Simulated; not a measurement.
**Settings compared: YbGe2Rh2**

input.yaml:

```yaml
crystal:
  lattice:
    - [0.0, 4.028004, 0.0]
    - [4.028004, 0.0, 0.0]
    - [2.014002, 2.014002, -4.990381]
  atoms:
    - { symbol: Ge, position: [0.375, 0.375, 0.25] }
    - { symbol: Ge, position: [0.625, 0.625, 0.75] }
    - { symbol: Yb, position: [0.0, 0.0, 0.0] }
    - { symbol: Rh, position: [0.75, 0.25, 0.5] }
    - { symbol: Rh, position: [0.25, 0.75, 0.5] }
  symmetry: { tolerance: 0.0003 }
kpoints:
  mp_grid: { grid: [5, 5, 5], shift: [0, 0, 0] }
magnetization:
  spin_polarized: false
scf:
  occupations: { method: fermi_dirac }
hamiltonian:
  pseudopotentials: { kind: paw }
  xc: r2scan
basis:
  ecutwfc: 500
output:
  forces: true
  stress: true
  eigenvalues: true
relax:
  max_steps: 40
  cell: {}
```

The command:

```bash
dft run input.yaml --threads 1 --pin off --max-ram 2560MiB --backend cpu --events-out ev --progress --plain --runs-dir out
```

Origin of the cell: a database entry, scaled a little.

The smearing width isn't typed, so it takes its default of 0.1 eV.

Output of this run (shortened):

```
Pseudopotentials: kind: paw
Pseudopotential: Ge, paw, valence charge 14, recommended cutoff 500 eV (meta_gga), Ge.paw
Pseudopotential: Yb, paw, valence charge 24, recommended cutoff 500 eV (meta_gga), Yb.paw
Pseudopotential: Rh, paw, valence charge 17, recommended cutoff 500 eV (meta_gga), Rh.paw
Functional definition: r2SCAN
  exchange = r2scan_x(k0 = k0, k1 = k1, a1 = a1)
  correlation = r2scan_c
Crystal: 5 atoms, lattice volume = 80.968 Å³
Basis set: ecut = 500 eV, 2083 PW (Γ), exchange–correlation on 120×120×180 points (64 copies of the dense FFT grid, shifted against one another)
Bands: 52, of which v1, the nominal top of the filled ones, is band 43 counted from 1 (42 counted from 0)
Symmetry: 16 space group operations
[… 11 lines left out …]
Initial density: superposition of atomic densities (neutral atoms: chi_scale 0, normalization atom), corrected by the library's trained network
Functional: x = r2scan, c = r2scan; τ floored in thin density (d = 2e-4 eV/Å³)
SCF iter   1: F=—  HF=-35246.522066 eV  Δρ=3.13e-2  dr2=7.04e-1  dr2_τ=4.65e-2  defer=1
SCF iter   2: F=—  HF=-35250.283843 eV  Δρ=4.23e-1  dr2=1.52e2  dr2_τ=4.92e-1  defer=35  recentre
SCF iter   3: F=—  HF=-35246.561441 eV  Δρ=2.63e-2  dr2=4.87e-1  dr2_τ=9.50e-3  defer=19
SCF iter   4: F=—  HF=-35246.518621 eV  Δρ=1.27e-2  dr2=1.04e-1  dr2_τ=2.39e-3  defer=21
SCF iter   5: F=—  HF=-35246.515995 eV  Δρ=5.57e-3  dr2=2.43e-2  dr2_τ=8.58e-4  defer=21
[… 7 lines left out …]
SCF iter  13: F=—  HF=-35246.509624 eV  Δρ=1.47e-4  dr2=3.65e-5  dr2_τ=3.24e-7  defer=35
SCF iter  14: F=—  HF=-35246.509624 eV  Δρ=9.44e-5  dr2=1.10e-5  dr2_τ=1.10e-7  defer=35
SCF iter  15: F=—  HF=-35246.509624 eV  Δρ=2.90e-5  dr2=8.08e-7  dr2_τ=5.72e-9  defer=35
SCF iter  16: F=—  HF=-35246.509624 eV  Δρ=8.43e-6  dr2=8.98e-8  dr2_τ=7.84e-10
SCF iter  17: F=-35246.509624 eV  HF=-35246.509624 eV  Δρ=9.56e-6  dr2=8.72e-8  dr2_τ=1.62e-9
relax step   1: F+E_penalty+E_count = -35246.509624 eV  Δ(F+E_penalty+E_count) = +0.000e0 eV  max|allowed force component| = 9.856e-1 eV/Å  Δτ_max = 0.0000 Å  P = +13.867 GPa  Ω = 80.968 Å³ […]
relax step   2: F+E_penalty+E_count = -35246.767158 eV  Δ(F+E_penalty+E_count) = -2.575e-1 eV  max|allowed force component| = 5.412e-2 eV/Å  Δτ_max = 0.0048 Å  P = -1.970 GPa  Ω = 89.055 Å³ […]
relax step   3: F+E_penalty+E_count = -35246.778568 eV  Δ(F+E_penalty+E_count) = -1.141e-2 eV  max|allowed force component| = 2.275e-2 eV/Å  Δτ_max = 0.0104 Å  P = -0.294 GPa  Ω = 87.796 Å³ […]
relax step   4: F+E_penalty+E_count = -35246.778913 eV  Δ(F+E_penalty+E_count) = -3.452e-4 eV  max|allowed force component| = 9.295e-3 eV/Å  Δτ_max = 0.0020 Å  P = +0.014 GPa  Ω = 87.564 Å³ […]
relax step   5: F+E_penalty+E_count = -35246.781413 eV  Δ(F+E_penalty+E_count) = -2.500e-3 eV  max|allowed force component| = 9.201e-3 eV/Å  Δτ_max = 0.0000 Å  P = +0.033 GPa  Ω = 87.564 Å³  stress off target by 5.32e-2 GPa […]
relax step   6: F+E_penalty+E_count = -35246.781419 eV  Δ(F+E_penalty+E_count) = -5.530e-6 eV  max|allowed force component| = 1.632e-4 eV/Å  Δτ_max = 0.0004 Å  P = -0.000 GPa  Ω = 87.575 Å³ […]
relax step   7: F+E_penalty+E_count = -35246.781427 eV  Δ(F+E_penalty+E_count) = -8.192e-6 eV  max|allowed force component| = 1.594e-4 eV/Å  Δτ_max = 0.0000 Å  P = -0.000 GPa  Ω = 87.575 Å³  stress off target by 3.12e-3 GPa […]
SCF 7 converged in 6 iterations: F = -35246.781427 eV  dr2 = 3.57e-11
basis re-selected at this cell: Δ(F+E_penalty+E_count) = -8.192e-6 eV, ΔP = +0.000 GPa vs the last step (what re-selecting the basis moved, of the pressure what is left beyond the Pulay corre […]
SCF converged after 6 iterations
Free energy (F): -35246.781427 eV
Harris-Foulkes:  -35246.781427 eV  (|F-HF|=2.18e-11)
Internal energy: -35246.642906 eV  (E = F + TS)
E sigma→0 (E₀):  -35246.712166 eV
Entropy (-TS):   -0.138521 eV (-27.704 meV/atom)
Fermi energy:    16.238145 eV
--- Per-component energies (eV) ---
  E_band       = -384.298008
  E_kinetic    = 1734.029473
  E_local      = -13329.261807  (includes V_loc(G=0)·N_el)
  E_nonlocal   = 2091.372817
  E_hartree    = 5566.676414
  E_xc         = -737.554063
  E_vxc        = -1001.339294  (∫ρ·V_xc dr)
  E_paw        = -18638.580238  (= ΣΔE_a)
  E_vpaw       = -1077.766194  (= ΣTr[D̂ρ^β])
  E_aug_tail   = 0.001281  (compensation charges beyond the density's cutoff)
  E_vtau       = 65.312753  (kinetic-family band-sum trace: ∫τ·v_τ [+ j·A + Jᵃ·Aᵃ] dr)
  E_ewald      = -11931.264540
  E_core_change = -2.062244  (= ΣΔE_core)
  E_smearing   = -0.138521  (= −TS)
  Σ components = -35246.781427   (vs F -35246.781427, Δ=0.00e0)
--- Forces (eV/Å), atoms counted from 1 ---
  atom   1  Ge     0.000000     0.000000    -0.000159
  atom   2  Ge     0.000000     0.000000     0.000159
  atom   3  Yb    -0.000000     0.000000     0.000000
  atom   4  Rh     0.000000     0.000000    -0.000000
  atom   5  Rh     0.000000     0.000000     0.000000
  max |Σ_I F_I| component: 4.16e-17 eV/Å
--- Stress (GPa, compression-positive) ---
        0.001019       0.000000       0.000000
        0.000000       0.001019       0.000000
        0.000000       0.000000      -0.003122
  P = ⅓ Tr σ = -0.0004 GPa (-0.004 kbar)
--- Relaxed structure (5 steps of the walk, 5 accepted, 2 SCFs on fresh bases) ---
  F+E_penalty+E_count = -35246.781427 eV   max|allowed force component| = 1.594e-4 eV/Å   (the final SCF, on the basis selected at the relaxed cell)
  cell:  # Å, volume = 87.5746 Å³
    - [0.0, 4.126355, 0.0]
    - [4.126355, 0.0, 0.0]
    - [2.063177, 2.063177, -5.143340]
  atoms:
    - { symbol: Ge, position: [0.375786, 0.375786, 0.248429] }
    - { symbol: Ge, position: [0.624214, 0.624214, 0.751571] }
    - { symbol: Yb, position: [0.0, 0.0, -0.0] }
    - { symbol: Rh, position: [0.75, 0.25, 0.500000] }
    - { symbol: Rh, position: [0.25, 0.75, 0.500000] }
```

The same input was run again with these changes:

1. `kpoints.mp_grid.grid` [5, 5, 5] → [8, 8, 8]; `accuracy` default → high; `basis.xc_grid` default → 4
2. `basis.ecutwfc` 500 → "450 eV"; `kpoints.mp_grid.grid` [5, 5, 5] → [8, 8, 8]
3. `crystal.symmetry` { tolerance: 0.0003 } → { detect: false }
4. `crystal.lattice` scaled; `scf.max_iter` default → 80

```tsv
run	end	SCF iterations	volume (Å³/atom)	max force component (eV/Å)	moment (μB)	ΔE(σ→0) (meV/atom)
base	converged	75	17.51	0.000	–	0
1	converged	61	17.51	0.008	–	-2.13
2	converged	59	17.51	0.008	–	-0.95
3	converged	70	17.51	0.000	–	0.00
4	cut by time	97	–	–	–	–
```

Energies are compared only where functional, datasets, charge and starting cell are the same.

Caveats of the base run: f shells without a U or exact exchange are poorly placed; no spin polarisation, so a magnetic state may lie lower; no spin-orbit coupling, though heavy elements are present; the k mesh is coarse if the cell is a metal; the relaxation held the start's symmetry, so the end may be a saddle point.

Run 2: the cutoff lies below the datasets' advice.
Run 3: the displaced walk ended near the symmetry of the start; the program displaced the start to leave a saddle point.

The base run took 52 s on 1 thread of Intel(R) Xeon(R) 6975P-C (Granite Rapids) (shared host), peak memory 0.77 GiB, from the program's own first density.
